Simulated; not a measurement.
## Several inputs for Tl₂SnCl₆

Cell: a Materials Project structure (computed, not necessarily an observed phase), taken as it stands.

```cif
data_structure
_symmetry_space_group_name_H-M 'P 1'
_symmetry_Int_Tables_number 1
_cell_length_a 7.0836
_cell_length_b 7.0836
_cell_length_c 7.0836
_cell_angle_alpha 60.000
_cell_angle_beta 60.000
_cell_angle_gamma 60.000
_cell_volume 251.34
loop_
_atom_site_label
_atom_site_type_symbol
_atom_site_fract_x
_atom_site_fract_y
_atom_site_fract_z
_atom_site_occupancy
Tl1 Tl 0.75000 0.75000 0.75000 1
Tl2 Tl 0.25000 0.25000 0.25000 1
Sn3 Sn 0.00000 0.00000 0.00000 1
Cl4 Cl 0.75609 0.75609 0.24391 1
Cl5 Cl 0.75609 0.24391 0.75609 1
Cl6 Cl 0.24391 0.75609 0.24391 1
Cl7 Cl 0.24391 0.24391 0.75609 1
Cl8 Cl 0.24391 0.75609 0.75609 1
Cl9 Cl 0.75609 0.24391 0.24391 1
```

Sites (sets of like atoms) are named by element and the number of their first atom in this list.

Reference run. The numbers come from a DFT calculation (PBE, plane waves and PAW, scalar-relativistic, 420 eV cutoff, Γ-centred 5×5×5 k-points, Fermi–Dirac smearing 0.02 eV).

It gives V_zz (10²¹ V/m²) Cl 15.48 (η 0.00), among others. Each of these runs changes the input as listed (caps on SCF iterations aside):

A. total_charge: not typed → -1
B. kpoints.mp_grid.grid: [5, 5, 5] → [6, 6, 6]; scf.convergence.dr2_threshold: not typed → 1e-06; hamiltonian.dispersion: not typed → d4

(1) How does each run end, and how far do the gradients move?

Answers

(1) 

```csv
run,Cl V_zz (η),"largest change of a gradient tensor, all atoms",note
A,7.24 (0.00),8.24,converged; cell charge -1 on a uniform background; no gap left; odd number of electrons without spin polarisation
B,15.48 (0.00),0.00,converged
```

Run A moves them most, on Cl (V_zz from 15.48 to 7.24).

On the reference run: Without spin–orbit coupling (the program notes it for Sn) the gradients can shift by some per cent, and by up to a factor of two, as the program warns.

Run times: 3 timed runs behind this (inputs of 9 atoms) needed 12 to 18 s of wall time each, on one thread of Arm Neoverse V1. Launch command: `dft run input.yaml --threads 1 --pin off --max-ram 3072MiB --backend cpu --events-out ev --progress --plain --runs-dir out`. The hosts were shared with other jobs. The program was a development build.
